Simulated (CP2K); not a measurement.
Input of a CP2K 2026.2 run:

File alas_bands.inp:

```
&GLOBAL
  PROJECT alas_bands
  RUN_TYPE ENERGY_FORCE
  PRINT_LEVEL LOW
&END GLOBAL
&FORCE_EVAL
  METHOD QS
  STRESS_TENSOR ANALYTICAL
  &DFT
    BASIS_SET_FILE_NAME BASIS_MOLOPT_UZH
    POTENTIAL_FILE_NAME GTH_SOC_POTENTIALS
    &MGRID
      CUTOFF 450
      REL_CUTOFF 60
      NGRIDS 5
    &END MGRID
    &QS
      METHOD GPW
      EPS_DEFAULT 1.0E-9
    &END QS
    &KPOINTS
      SCHEME MONKHORST-PACK 8 8 8
      GAMMA_CENTERED T
    &END KPOINTS
    &SCF
      SCF_GUESS ATOMIC
      EPS_SCF 1.0E-6
      MAX_SCF 100
      ADDED_MOS 10
      CHOLESKY OFF
      EPS_EIGVAL 1.0E-7
      &DIAGONALIZATION ON
        ALGORITHM STANDARD
      &END DIAGONALIZATION
      &MIXING ON
        METHOD BROYDEN_MIXING
        ALPHA 0.4
        BETA 1.5
        NBUFFER 8
      &END MIXING
      &SMEAR ON
        METHOD FERMI_DIRAC
        ELECTRONIC_TEMPERATURE 116.05
      &END SMEAR
    &END SCF
    &XC
      &XC_FUNCTIONAL PBE
      &END XC_FUNCTIONAL
    &END XC
    &PRINT
      &KPOINTS ON
      &END KPOINTS
      &MULLIKEN ON
      &END MULLIKEN
      &MO ON
        ENERGIES T
        OCCUPATION_NUMBERS T
        &EACH
          QS_SCF 0
        &END EACH
        ADD_LAST NUMERIC
      &END MO
    &END PRINT
  &END DFT
  &PROPERTIES
    &BANDSTRUCTURE ON
      &BANDSTRUCTURE_PATH
        NPOINTS 10
        SPECIAL_POINT GAMMA 0.00000000 0.00000000 0.00000000
        SPECIAL_POINT X 0.50000000 0.00000000 0.50000000
        SPECIAL_POINT W 0.50000000 0.25000000 0.75000000
        SPECIAL_POINT K 0.37500000 0.37500000 0.75000000
        SPECIAL_POINT GAMMA 0.00000000 0.00000000 0.00000000
        SPECIAL_POINT L 0.50000000 0.50000000 0.50000000
        SPECIAL_POINT U 0.62500000 0.25000000 0.62500000
        SPECIAL_POINT W 0.50000000 0.25000000 0.75000000
        SPECIAL_POINT L 0.50000000 0.50000000 0.50000000
        SPECIAL_POINT K 0.37500000 0.37500000 0.75000000
      &END BANDSTRUCTURE_PATH
      &SOC ON
      &END SOC
    &END BANDSTRUCTURE
  &END PROPERTIES
  &SUBSYS
    &CELL
      ABC 4.0027900669 4.0027900670 4.0027900669
      ALPHA_BETA_GAMMA 59.9999999999 59.9999999994 59.9999999997
      PERIODIC XYZ
    &END CELL
    &COORD
      SCALED
      As  0.7500000000 0.7500000000 0.7500000000
      Al  0.0000000000 0.0000000000 0.0000000000
    &END COORD
    &KIND As
      BASIS_SET TZVP-MOLOPT-PBE-GTH-q5
      POTENTIAL GTH-PBE-q5
    &END KIND
    &KIND Al
      BASIS_SET TZVP-MOLOPT-PBE-GTH-q3
      POTENTIAL GTH-PBE-q3
    &END KIND
    &PRINT
      &ATOMIC_COORDINATES ON
      &END ATOMIC_COORDINATES
      &CELL ON
      &END CELL
      &SYMMETRY ON
      &END SYMMETRY
    &END PRINT
  &END SUBSYS
  &PRINT
    &FORCES ON
    &END FORCES
    &STRESS_TENSOR ON
    &END STRESS_TENSOR
  &END PRINT
&END FORCE_EVAL
```

Potentials or basis: GTH_SOC_POTENTIALS As GTH-PBE-q5, Al GTH-PBE-q3; TZVP-MOLOPT-PBE-GTH basis.

Run with:

```console
$ OMP_NUM_THREADS=2 cp2k.psmp -i alas_bands.inp -o alas_bands.out
```

Estimate the Mulliken charges.

As -0.46; Al +0.46 e.

Estimate the band gap along the path.

1.37 eV, indirect (least direct gap 1.96 eV).

Caveat: the basis of atomic orbitals isn't converged, which shifts pressures, moduli and gaps.

Time and hardware: the PBE band structure with spin-orbit coupling behind this (2 atoms in its input) took 27 s of wall time on 2 threads of Intel Xeon Platinum 8488C (Sapphire Rapids). The host was shared with other jobs.
